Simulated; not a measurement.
Input of a run:

The input run.py:

```python
import json

import ase.io
import numpy as np

import dft as az

atoms = ase.io.read("POSCAR", format="vasp")

calculation = (
    az.Crystal.from_ase(atoms)
    .calculation()
    .kpoints(8, 8, 7)
    .functional("blyp", dispersion="d4")
    .pseudopotentials(kind="paw", accuracy="stringent")
    .scf(extra_bands=6)
    .occupations(method="methfessel_paxton", width=0.1)
    .band_structure(path=(((0.0, 0.0, -0.5), (0.0, 0.0, 0.0), (0.5, 0.5, 0.5)), ((0.5, 0.5, 0.0), (0.0, 0.0,
        0.0), (0.0, -0.5, 0.0)), ((0.0, -0.5, -0.5), (0.0, 0.0, 0.0), (0.5, 0.0, 0.5)), ((0.5, 0.0, 0.0), (0.0, 0.0,
        0.0))), intervals=14)
    .density()
    .potential()
    .output_files(volumetric_format="npy")
    .electron_localization_function()
    .forces()
    .stress()
    .band_table(publish=True)
)
outcome = calculation.run(threads=2, events_out="events.jsonl")

report = outcome.report
for line in open("events.jsonl"):
    event = json.loads(line)
    if event["event"] == "scf_iter":
        d = event["data"]
        print(f"SCF {d['iter']:3d}  HF = {d['harris_foulkes_ev']:.6f} eV  dr2 = {d['dr2_ev']:.2e} eV")
    elif event["event"] in ("relax_step", "md_step"):
        d = event["data"]
        print(f"{event['event']} {d['step']:3d}  E = {d['lagrangian_ev']:.6f} eV")
np.set_printoptions(precision=5, suppress=True, linewidth=110)
print("converged:", report["converged"], "after", report["n_iterations"], "iterations")
print(f"free energy {report['free_energy_ev']:.6f} eV, Fermi level {report['fermi_energy_ev']:.4f} eV")
for key in ("band_edges_ev", "magnetization_mub", "site_moments_mub", "site_moments_nc_mub", "forces_ev_ang",
                "stress_gpa", "kpoints_frac", "eigenvalues_ev"):
    if report.get(key) is not None:
        print(key, np.array(report[key]), sep="\n")
```

Contents of POSCAR:

```
CdO
1.0
    0.0414730000      2.3853350000      2.4050050000
    2.2809450000      0.0692320000      2.3772470000
    2.3459090000      2.4225410000      0.0042680000
Cd O
1 1
Direct
    0.0000000000      0.0000000000      0.0000000000
    0.5000000000      0.5000000000      0.5000000000
```

Potentials or basis: SSSP precision PAW.

Run with:

```sh
$ python run.py
```

(1) Predict the pressure.

(2) What does it give for the band gap on the k mesh?

Answers

(1) 5.1 GPa.

(2) none (metal or under the smearing width).

Caveat: the potentials were made for another functional, which shifts forces and pressure; the pressure holds a Pulay correction of +0.6 GPa for the finite cutoff; pairwise dispersion overbinds metals, which lowers pressure and volume.

Timing: the BLYP+D4 band structure behind this (2 atoms in its input) took 23 s of wall time on 2 threads of Arm Neoverse V1. The host was shared with other jobs. The program was a development build.
